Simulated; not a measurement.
**GeI2: single points about a listed cell**

How do energy, forces, pressure and gap of GeI2 change under further strains and shifts, swapped elements, distortions that keep the symmetry? Each case is one self-consistent run.

The COD entry's cell or inner coordinates are ideal or old and differ from later refinements, so a difference from it is no clean test against experiment.

Computed with an electronic-structure code (DFT PBEsol, scalar-relativistic, plane waves, PAW, unless a step's input says otherwise).

1 further run of the same task is left out (set aside as unsound or not needed).

## (1) The starting structure

Symmetry: P-3m1, No. 164, trigonal system. The conventional cell has a = 4.130 Å, b = 4.130 Å, c = 6.790 Å, α = 90.00°, β = 90.00°, γ = 120.00°. Ge (site symmetry -3m) is surrounded by 6 I at 2.93 Å. I (site symmetry 3m) has 3 Ge at 2.93 Å as nearest neighbours.

As a file:

```
Ge I
1.0
     4.13000    0.00000    0.00000
    -2.06500    3.57668    0.00000
     0.00000    0.00000    6.79000
Ge I
1 2
Direct
  0.00000 0.00000 0.00000
  0.33333 0.66667 0.25000
  0.66667 0.33333 0.75000
```

The structure comes from the Crystallography Open Database.

## (2) A change within a subgroup

The change: strain xx, yy, zz, yz, xz, xy = -3.1, -3.5, -2.9, +0.6, +1.0, +0.3 %; atoms moved by 0.03 Å root mean square, at most 0.04 Å.

input.yaml

```yaml
crystal:
  lattice:
    - [4.0003572374, 0.0126377935, 0.0412999787]
    - [-1.9892339685, 3.445430637, -1.2528e-05]
    - [0.0679, 0.0391783, 6.5928863]
  atoms:
    - { symbol: Ge, position: [0.0, 0.0, 0.0] }
    - { symbol: I, position: [0.32308931, 0.6615446551, 0.2495956518] }
    - { symbol: I, position: [0.67691069, 0.3384553449, 0.7504043482] }
basis:
  ecutwfc: 420
kpoints:
  mp_grid: { grid: [9, 9, 4] }
hamiltonian:
  xc: pbesol
scf:
  occupations: { method: gaussian, width: 0.02 }
output:
  forces: true
  stress: true
  eigenvalues: true
  populations: true
```

Output, cut to the lines that bear on the results:

```text
Warning: 2 symmetry operations that the atoms keep within the bar at which the run's group was sought (crystal.symmetry.tolerance 1.0e-5, or twice it) were not taken beside the 2 unitary ones that the detection took (of a slab, those that keep its plane). If the more symmetric cell is [...]
Warning: RAYON_NUM_THREADS=1 ignored (pool sized by the plan → 1); use --threads N
[...]
Pseudopotentials: kind: paw
Pseudopotential: Ge, paw, valence charge 14, recommended cutoff 420 eV (normal), Ge.paw
Pseudopotential: I, paw, valence charge 17, recommended cutoff 420 eV (normal), I.paw
Functional definition: PBEsol
[...]
Crystal: 3 atoms, lattice volume = 91.022 Å³
Basis set: ecut = 420 eV, 1781 PW (Γ), exchange–correlation on 54×54×90 points (8 copies of the dense FFT grid, shifted against one another)
Bands: 29, of which v1, the nominal top of the filled ones, is band 24 counted from 1 (23 counted from 0)
Symmetry: 2 space group operations
Space group: P-1 (ITA 2), of the structure as read, at distance tolerance 4.5e-5 Å
k-points: 163 of 324
[...]
SCF iter   1: F=—  HF=-19118.821306 eV  |F-HF|=—  |Δ(HF+E_count)|=         —  Δρ=2.01e-3  dr2=4.64e-3  ethr=1.77e-3  ⟨swp⟩=7.5  Hψ=22377  notcnv=0
[...]
SCF iter   7: F=-19118.817833 eV  HF=-19118.817833 eV  |F-HF|=2.34e-8  |Δ(HF+E_count)|=   3.23e-7  Δρ=5.38e-6  dr2=5.78e-8  ethr=2.08e-10  ⟨swp⟩=10.1  Hψ=21137  notcnv=0
[...]
SCF converged after 7 iterations
Free energy (F): -19118.817833 eV
[...]
E sigma→0 (E₀):  -19118.817833 eV
Fermi energy:    9.005735 eV
[...]
--- Forces (eV/Å), atoms counted from 1 ---
  atom   1  Ge     0.00000000     0.00000000     0.00000000
  atom   2  I      0.01974348     0.01149742     0.91722783
  atom   3  I     -0.01974348    -0.01149742    -0.91722783
[...]
--- Stress (GPa, compression-positive) ---
        6.549967      -0.131788      -0.005429
       -0.131788       6.703073      -0.002530
       -0.005429      -0.002531       6.229058
  P = ⅓ Tr σ = 6.4940 GPa (64.940 kbar)
--- Band table (eV; the first three rows and the last of 163) ---
[...]
--- Löwdin populations: 3 sites ---
  site symbol       q [e]
     0     Ge     14.0056
     1      I     16.9286
     2      I     16.9286
  spilling = 0.002858 (of n_electrons = 48.000000)
```

Run time: 23 s. Hardware: 1 thread of an Arm CPU, shared host; peak memory 0.55 GiB.

Per atom:

```
atom  Löwdin electrons
 Ge1             14.01
  I2             16.93
  I3             16.93
```

## (3) A distortion that keeps the symmetry

The change: strain xx, yy, zz, yz, xz, xy = +1.8, +1.8, +7.8, +0.0, +0.0, +0.0 %; atoms moved by 0.15 Å root mean square, at most 0.18 Å.

input.yaml

```yaml
crystal:
  lattice:
    - [4.2058659315, 0.0, 0.0]
    - [-2.1029329657, 3.6423867416, 0.0]
    - [0.0, 0.0, 7.3221323]
  atoms:
    - { symbol: Ge, position: [0.0, 0.0, 0.0] }
    - { symbol: I, position: [0.3333333333, 0.6666666667, 0.2770562195] }
    - { symbol: I, position: [0.6666666667, 0.3333333333, 0.7229437805] }
basis:
  ecutwfc: 420
kpoints:
  mp_grid: { grid: [9, 9, 4] }
hamiltonian:
  xc: pbesol
scf:
  occupations: { method: gaussian, width: 0.02 }
output:
  forces: true
  stress: true
  eigenvalues: true
```

Output, cut to the lines that bear on the results:

```text
Warning: RAYON_NUM_THREADS=1 ignored (pool sized by the plan → 1); use --threads N
[...]
[... 4 set-up lines as earlier in the session ...]
[...]
Crystal: 3 atoms, lattice volume = 112.171 Å³
Basis set: ecut = 420 eV, 2191 PW (Γ), exchange–correlation on 60×60×100 points (8 copies of the dense FFT grid, shifted against one another)
Bands: 29, of which v1, the nominal top of the filled ones, is band 24 counted from 1 (23 counted from 0)
Symmetry: 12 space group operations
Space group: P-3m1 (ITA 164), of the structure as read, at distance tolerance 4.8e-5 Å
k-points: 43 of 324
[...]
SCF iter   1: F=—  HF=-19118.733868 eV  |F-HF|=—  |Δ(HF+E_count)|=         —  Δρ=1.53e-3  dr2=2.80e-3  ethr=1.77e-3  ⟨swp⟩=8.1  Hψ=5946  notcnv=0
[...]
SCF iter   7: F=-19118.732068 eV  HF=-19118.732068 eV  |F-HF|=6.24e-8  |Δ(HF+E_count)|=   4.74e-7  Δρ=6.81e-6  dr2=5.03e-8  ethr=2.08e-10  ⟨swp⟩=8.5  Hψ=6209  notcnv=0
[...]
SCF converged after 7 iterations
Free energy (F): -19118.732068 eV
[...]
E sigma→0 (E₀):  -19118.732068 eV
Fermi energy:    6.146048 eV
[...]
--- Forces (eV/Å), atoms counted from 1 ---
  atom   1  Ge     0.00000000     0.00000000     0.00000000
  atom   2  I     -0.00000000    -0.00000000    -1.07487431
  atom   3  I      0.00000000     0.00000000     1.07487431
[...]
--- Stress (GPa, compression-positive) ---
       -2.578491      -0.000000       0.000000
       -0.000000      -2.578491      -0.000000
        0.000000      -0.000000      -6.091437
  P = ⅓ Tr σ = -3.7495 GPa (-37.495 kbar)
--- Band table (eV; the first three rows and the last of 43) ---
[...]
```

It took 6.7 s on 1 thread of an Arm CPU, shared host; peak memory 0.41 GiB.

## (4) Substitution of an element, cell strained: Ge → Pb, first probe

What differs from the listed cell: Pb takes all sites of Ge, and lengths are scaled by 1.039 as a first guess of the size; strain xx, yy, zz, yz, xz, xy = -1.3, -1.3, -1.3, +0.0, +0.0, +0.0 %.

input.yaml

```yaml
crystal:
  lattice:
    - [4.2362973746, 0.0, 0.0]
    - [-2.1181486873, 3.6687411444, 0.0]
    - [0.0, 0.0, 6.9647636814]
  atoms:
    - { symbol: Pb, position: [0.0, 0.0, 0.0] }
    - { symbol: I, position: [0.3333333333, 0.6666666667, 0.25] }
    - { symbol: I, position: [0.6666666667, 0.3333333333, 0.75] }
basis:
  ecutwfc: 420
kpoints:
  mp_grid: { grid: [6, 6, 4] }
hamiltonian:
  xc: pbesol
scf:
  occupations: { method: gaussian, width: 0.1 }
output:
  forces: true
  stress: true
  eigenvalues: true
```

Output, cut to the lines that bear on the results:

```text
Warning: RAYON_NUM_THREADS=1 ignored (pool sized by the plan → 1); use --threads N
[...]
[... 1 set-up line as earlier in the session ...]
Pseudopotential: Pb, paw, valence charge 14, recommended cutoff 420 eV (normal), Pb.paw
[... 2 set-up lines as earlier in the session ...]
[...]
Crystal: 3 atoms, lattice volume = 108.246 Å³
Basis set: ecut = 420 eV, 2105 PW (Γ), exchange–correlation on 60×60×96 points (8 copies of the dense FFT grid, shifted against one another)
Bands: 29, of which v1, the nominal top of the filled ones, is band 24 counted from 1 (23 counted from 0)
[... 2 set-up lines as earlier in the session ...]
k-points: 24 of 144
[...]
SCF iter   1: F=—  HF=-26620.836483 eV  |F-HF|=—  |Δ(HF+E_count)|=         —  Δρ=2.45e-3  dr2=9.84e-3  ethr=1.77e-3  ⟨swp⟩=7.6  Hψ=3485  notcnv=0
[...]
SCF iter   7: F=-26620.833139 eV  HF=-26620.833139 eV  |F-HF|=1.19e-8  |Δ(HF+E_count)|=   6.19e-8  Δρ=3.33e-6  dr2=1.76e-8  ethr=2.08e-10  ⟨swp⟩=5.4  Hψ=3474  notcnv=0
[...]
SCF converged after 7 iterations
Free energy (F): -26620.833139 eV
[...]
E sigma→0 (E₀):  -26620.833139 eV
Fermi energy:    8.216002 eV
[...]
--- Forces (eV/Å), atoms counted from 1 ---
  atom   1  Pb    -0.00000000     0.00000000     0.00000000
  atom   2  I      0.00000000     0.00000000     1.50558166
  atom   3  I     -0.00000000    -0.00000000    -1.50558166
[...]
--- Stress (GPa, compression-positive) ---
        8.426321       0.000000       0.000000
       -0.000000       8.426321       0.000000
        0.000000       0.000000       7.830071
  P = ⅓ Tr σ = 8.2276 GPa (82.276 kbar)
--- Band table (eV; the first three rows and the last of 24) ---
[...]
```

Run time: 3.7 s. Hardware: 1 thread of an Arm CPU, shared host; peak memory 0.38 GiB.

## (5) One element swapped, cell strained: Ge → Pb

Changes to input.yaml since step 4:

```diff
@@ -12,3 +12,3 @@
 kpoints:
-  mp_grid: { grid: [6, 6, 4] }
+  mp_grid: { grid: [9, 9, 4] }
 hamiltonian:
@@ -16,3 +16,3 @@
 scf:
-  occupations: { method: gaussian, width: 0.1 }
+  occupations: { method: gaussian, width: 0.02 }
 output:
```

Output, cut to the lines that bear on the results:

```text
Warning: RAYON_NUM_THREADS=1 ignored (pool sized by the plan → 1); use --threads N
[...]
[... 4 set-up lines as earlier in the session ...]
[...]
Crystal: 3 atoms, lattice volume = 108.246 Å³
Basis set: ecut = 420 eV, 2105 PW (Γ), exchange–correlation on 60×60×96 points (8 copies of the dense FFT grid, shifted against one another)
Bands: 29, of which v1, the nominal top of the filled ones, is band 24 counted from 1 (23 counted from 0)
[... 2 set-up lines as earlier in the session ...]
k-points: 43 of 324
[...]
SCF iter   1: F=—  HF=-26620.838830 eV  |F-HF|=—  |Δ(HF+E_count)|=         —  Δρ=2.47e-3  dr2=1.02e-2  ethr=1.77e-3  ⟨swp⟩=9.0  Hψ=6648  notcnv=0
[...]
SCF iter   7: F=-26620.835389 eV  HF=-26620.835389 eV  |F-HF|=2.13e-8  |Δ(HF+E_count)|=   2.76e-7  Δρ=2.17e-6  dr2=1.02e-8  ethr=2.08e-10  ⟨swp⟩=7.7  Hψ=5368  notcnv=0
[...]
SCF converged after 7 iterations
Free energy (F): -26620.835389 eV
[...]
E sigma→0 (E₀):  -26620.835389 eV
Fermi energy:    8.215044 eV
[...]
--- Forces (eV/Å), atoms counted from 1 ---
  atom   1  Pb    -0.00000000     0.00000000     0.00000000
  atom   2  I      0.00000000     0.00000000     1.50112137
  atom   3  I     -0.00000000    -0.00000000    -1.50112137
[...]
--- Stress (GPa, compression-positive) ---
        8.405373       0.000000       0.000000
        0.000000       8.405373       0.000000
        0.000000       0.000000       7.825464
  P = ⅓ Tr σ = 8.2121 GPa (82.121 kbar)
--- Band table (eV; the first three rows and the last of 43) ---
[...]
```

Wall time 6.2 s (1 thread of an Arm CPU, shared host); peak memory 0.41 GiB.

## (6) All points side by side

| step | case | energy (meV/atom) | pressure (GPa) | largest force (eV/Å) | gap on the mesh (eV) |
| --- | --- | --- | --- | --- | --- |
| 2 | a change within a subgroup | +0.0 | 6.5 | 0.92 | 1.67 |
| 3 | a distortion that keeps the symmetry | +28.6 | -3.7 | 1.07 | 1.90 |
| 5 | one element swapped, cell strained: Ge → Pb | n/a | 8.2 | 1.50 | 2.03 |

Energies are counted from step 2, with the smearing taken to zero. Other atoms or functionals have another zero of energy (n/a). 

**Reading.** Among the distorted cells of the listed formula and level the largest force, 1.07 eV/Å, comes in step 3, shared by 2 atoms. Among the distorted cells of the listed formula and level the gap runs from 1.67 eV to 1.90 eV. Spin-orbit coupling is left out, which matters for the bands of I, Pb.

The gaps are Kohn-Sham values of a semilocal functional, not quasiparticle or optical gaps. Such gaps usually fall short of the measured ones; spin-orbit coupling, left out here, narrows gaps with I, Pb, so the two errors partly cancel.
